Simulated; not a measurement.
LiZn: a fit and a missing row

LiZn, Fd-3m, a = 6.160 Å. The structure is a COD entry; whether it is the stable form wasn't checked. The program: PBE, PAW, 420 eV, Γ-centred 12×12×12 mesh on 4 atoms, Gaussian smearing 0.10 eV; no spin polarisation. Symmetry fixes shape and atoms, so the cell is only scaled; pressure is positive in compression.

```
V (Å³/atom) P (GPa)
     12.858     7.21
     13.296     4.94
     13.734     3.02
     14.172     1.40
     14.611     0.02
     15.049        ?
     15.487    -2.13
     16.072    -3.23
```

Question: Take V0 = 14.611 Å³/atom, count pressures from its P0 = 0.02 GPa, fit the third-order Birch–Murnaghan form to the other rows, and predict the missing pressure.

Answer: With the Eulerian strain f = ½[(V0/V)^(2/3) − 1] and y = (P − P0)/[3f(1 + 2f)^(5/2)], the form is the line y = B0 + 1.5 B0 (B0′ − 4) f. Rows (f, y): 0.04447, 43.6; 0.03245, 43.2; 0.02107, 42.8; 0.01027, 42.6; -0.01904, 41.5; -0.03078, 41.3. Means f = 0.009740, y = 42.500; Σ(Δf)² = 0.004321, ΣΔfΔy = 0.1350; the slope is their ratio. y = 42.20 + 31.23 f GPa, so B0 = 42.2 GPa and B0′ = 4 + 2 × (31.23)/(3 × 42.20) = 4.49. At V = 15.049, f = -0.00975, y = 41.90 and P = -1.15 GPa. The run gave -1.14 GPa, so the fit is 0.01 GPa too low, a small miss on the scale of the series.

Cost: 8 runs of about 0.89 core-minutes in all, on AMD EPYC 7R43 (Zen 3) (shared hosts).